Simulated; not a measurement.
Method: DFT PBE, scalar-relativistic, plane waves, PAW. All cells share a 420 eV cutoff and Γ-centred k meshes spaced about 0.3 Å⁻¹ or finer (0.25 for metals, 2π included). No spin polarisation.

Temperature and zero-point effects are left out.

Compare these two cells of HfSiO4, each relaxed at this level.

A.

```
Hf Si O
1.0
     6.05248    0.00000    0.00000
     0.00000    4.94083    0.00000
     0.00000    0.00000    4.78981
Hf Si O
2 2 8
Direct
  0.50000 0.94286 0.80217
  0.00000 0.05714 0.30217
  0.50000 0.35368 0.23547
  0.00000 0.64632 0.73547
  0.79039 0.82714 0.59693
  0.70961 0.17286 0.09693
  0.29039 0.17286 0.09693
  0.20961 0.82714 0.59693
  0.00000 0.34932 0.59765
  0.50000 0.65068 0.09765
  0.00000 0.70336 0.06646
  0.50000 0.29664 0.56646
```

B.

```
Hf Si O
1.0
    -3.32281    3.32281    3.00690
     3.32281   -3.32281    3.00690
     3.32281    3.32281   -3.00690
Hf Si O
2 2 8
Direct
  0.00000 0.00000 0.00000
  0.75000 0.25000 0.50000
  0.50000 0.50000 0.00000
  0.25000 0.75000 0.50000
  0.13467 0.31888 0.81580
  0.50308 0.31888 0.18421
  0.24692 0.93112 0.31579
  0.61533 0.93112 0.68420
  0.68112 0.86533 0.18421
  0.68112 0.49692 0.81580
  0.06888 0.38467 0.31579
  0.06888 0.75308 0.68420
```

Problem. Which would you expect to be lower, and how large is the difference?

Solution. B is lower, by 138 meV/atom. A has space group Pmn2_1 (No. 31), 11.9 Å³/atom and a gap of 4.59 eV on its mesh; B has the zircon type, space group I4_1/amd (No. 141), 11.1 Å³/atom and a gap of 5.33 eV. Counting O atoms around Hf and Si (those within 1.25 times the shortest such distance or 1.15 times the sum of covalent radii), A has Hf 6, Si 4 and B has Hf 8, Si 4. The denser one is the lower, and pressure would at first widen the difference. In A, around Hf lie 6 O at 2.02–2.21 Å and 1 Si at 2.90 Å; Si has 4 O at 1.61–1.69 Å and 1 Hf at 2.90 Å; O on a site of symmetry 1 has 1 Si at 1.69 Å and 2 Hf at 2.09–2.21 Å; 2 more sites not described. In B, around Hf lie 4 O at 2.14 Å, 4 O at 2.28 Å and 2 Si at 3.01 Å; Si has 4 O at 1.64 Å and 2 Hf at 3.01 Å; O is surrounded by 1 Si at 1.64 Å, 1 Hf at 2.14 Å and 1 Hf at 2.28 Å. Both come from trial cells of a structure search. B has the structure into which a cell as deposited in COD relaxes.

These runs have no spin–orbit coupling, which can matter for Hf. Kohn–Sham gaps at this level usually fall short of measured ones. Cells relaxed within their symmetry can be saddle points.

Time and hardware: 3 of the runs behind this (PBE cell relaxation; inputs of 12 atoms) needed 38 s to 3.5 min of wall time each, on one thread of Intel Xeon Platinum 8488C (Sapphire Rapids). Launch command: `dft run input.yaml --threads 1 --pin off --max-ram 2560MiB --backend cpu --events-out ev --progress --plain --runs-dir out`. The hosts were shared with other jobs. The program was a development build.
